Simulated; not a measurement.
AlBiO3: balancing the decomposition

Level of theory: DFT PBE, scalar-relativistic, plane waves, PAW. All cells share a 420 eV cutoff and Γ-centred k meshes spaced at most about 0.3 Å⁻¹ (2π included). No spin polarisation.

Formation energies are uncorrected and refer to the elements' standard structures at the same level (O₂ as a molecule).

Temperature and zero-point effects are left out. These runs have no spin–orbit coupling, which can matter for Bi.

A trial structure of AlBiO3 (reached from: a cell proposed by chemical analogy; relaxed: space group R3c (No. 161), a = 5.423 Å, c = 13.485 Å) has a formation energy of -2.044 eV/atom. At its composition the lowest mixture among the elements and 12 reference phases computed alike (known compounds that weren't computed, and may change it: AlO) consists of these:

```
          phase             source  ΔE_f (eV/atom)
 Bi2O3 (P2_1/c)  Materials Project          -1.193
Al4Bi2O9 (Pbam)  Materials Project          -2.410
```

Question: Write the balanced decomposition and find its energy per atom, per formula unit and per mole of formula units.

Answer: Balancing Al, Bi and O gives 4 AlBiO3 → Bi2O3 + Al4Bi2O9. The left side holds 20 atoms, and the products take 5/20 (Bi2O3) and 15/20 (Al4Bi2O9) of them. The mixture therefore lies at 5/20 × (-1.193) + 15/20 × (-2.410) = -2.106 eV/atom. The reaction energy is -2.106 − (-2.044) = -0.062 eV/atom. Times 5 atoms that is -0.310 eV per AlBiO3, and times 96.485 it is -30 kJ per mole of AlBiO3. Decomposition is downhill, so the trial structure is unstable against this mixture.
